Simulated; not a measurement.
Computed with DFT, PBE, PAW with the program's default frozen-core files, scalar-relativistic.

Each compound is held at the geometry listed; prototypes and MP cells needn't be known phases (conventional cell, sites, settings):

CdBr2: R-3m, a = 3.95 Å, b = 3.95 Å, c = 18.67 Å, α = 90.00°, β = 90.00°, γ = 120.00°; Cd 3a (0.000 0.000 0.000), Br 6c (0.333 0.667 0.917); COD 9009124, reported, may be off; 7×7×7 k mesh, smearing 0.02 eV, no spin
CdAg: Pm-3m, a = 3.33 Å, b = 3.33 Å, c = 3.33 Å, α = 90.00°, β = 90.00°, γ = 90.00°; Cd 1b (0.500 0.500 0.500), Ag 1a (0.000 0.000 0.000); COD 9008796, reported; 12×12×12 k mesh, smearing 0.05 eV, no spin
MgCd: Pmma, a = 5.01 Å, b = 3.23 Å, c = 5.28 Å, α = 90.00°, β = 90.00°, γ = 90.00°; Mg 2f (0.250 0.500 0.682), Cd 2e (0.250 0.000 0.177); COD 2310317, reported; 8×13×8 k mesh, smearing 0.03 eV, no spin
SrCd: Pm-3m, a = 4.00 Å, b = 4.00 Å, c = 4.00 Å, α = 90.00°, β = 90.00°, γ = 90.00°; Sr 1b (0.500 0.500 0.500), Cd 1a (0.000 0.000 0.000); COD 2310286, reported; 10×10×10 k mesh, smearing 0.08 eV, no spin
SrCd2Sb2: P-3m1, a = 4.71 Å, b = 4.71 Å, c = 7.82 Å, α = 90.00°, β = 90.00°, γ = 120.00°; Sr 1a (0.000 0.000 0.000), Cd 2d (0.333 0.667 0.631), Sb 2d (0.333 0.667 0.251); COD 7221362, reported; 9×9×5 k mesh, smearing 0.03 eV, no spin
CdTe: Cmcm, a = 6.13 Å, b = 6.19 Å, c = 6.09 Å, α = 90.00°, β = 90.00°, γ = 90.00°; Cd 4c (0.500 0.223 0.750), Te 4c (0.500 0.734 0.750); MP-relaxed cell mp-1066480; 9×9×6 k mesh, smearing 0.05 eV, no spin

Semilocal functionals give too small gaps and can close them; gaps under 0.4 eV may also close off the mesh.

Spin–orbit coupling is left out, though it moves levels of the heavy atoms by tenths of an eV or more.

The table gives the Bader charge on Cd.

| compound | charge | gap |
| --- | --- | --- |
| CdBr2 (R-3m) | +0.98 e | 2.87 eV |
| CdAg (Pm-3m) | +0.24 e | none |
| MgCd (Pmma) | ? | none |
| SrCd (Pm-3m) | ? | none |
| SrCd2Sb2 (P-3m1) | +0.27 e | 0.05 eV |
| CdTe (Cmcm) | +0.55 e | none |

Q: Fill in "charge" for the row "MgCd (Pmma)".

A: -1.31 e.

Q: Give the missing entry: row "SrCd (Pm-3m)", column "charge".

A: -1.15 e.

Time and hardware: 6 timed runs behind this (inputs of 2 to 5 atoms) took 13 to 51 s of wall time each (median 30 s), on 1 to 2 threads (processor not recorded). The program was a development build.
